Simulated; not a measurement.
Crystal: LuSb.

```
Lu Sb
1.0
     0.00000    3.03933    3.03933
     3.03933    0.00000    3.03933
     3.03933    3.03933    0.00000
Lu Sb
1 1
Direct
  0.00000 0.00000 0.00000
  0.50000 0.50000 0.50000
```

The cell is a database's computed one.

- Program: an electronic-structure code
- Task: relaxation of cell and atoms
- Functional: BLYP
- Dispersion: D3(BJ)
- Potentials or basis: all-electron LAPW, scalar-relativistic
- Basis error allowed: 0.001 eV/atom
- k mesh: 8 × 8 × 8
- Occupations: fermi-dirac, width 0.05 eV
- Spin: no spin polarisation

At the start: volume 28.08 Å³/atom.

How do energy, volume and symmetry change on relaxing?

Over 5 steps the energy falls by 8.6 meV/atom and the volume is 27.00 Å³/atom (-3.8 %); space group Fm-3m (No. 225, to 0.05 Å).

The path:
| step | energy change (eV) | largest force (eV/Å) | volume (Å³) |
| --- | --- | --- | --- |
| 1 | 0.0000 | 0.0000 | 56.15 |
| 2 | -0.0053 | 0.0000 | 52.32 |
| 3 | -0.0172 | 0.0000 | 54.10 |
| 4 | -0.0172 | 0.0000 | 54.01 |
| 5 | -0.0172 | 0.0000 | 54.01 |

Final structure:
```yaml
crystal:
  lattice:
    - [0.00000, 3.00012, 3.00012]
    - [3.00012, 0.00000, 3.00012]
    - [3.00012, 3.00012, 0.00000]
  atoms:
    - { symbol: Lu, position: [0.00000, 0.00000, 0.00000] }
    - { symbol: Sb, position: [0.50000, 0.50000, 0.50000] }
```

Run time: the BLYP+D3(BJ) cell relaxation behind this (2 atoms in its input) took 39 s on one thread of Arm Neoverse V1, with a peak memory of 0.34 GiB. Launch command: `dft run input.yaml --threads 1 --pin off --max-ram 3072MiB --backend cpu --events-out ev --progress --plain --runs-dir out`. The host was shared, and the program was a development build.
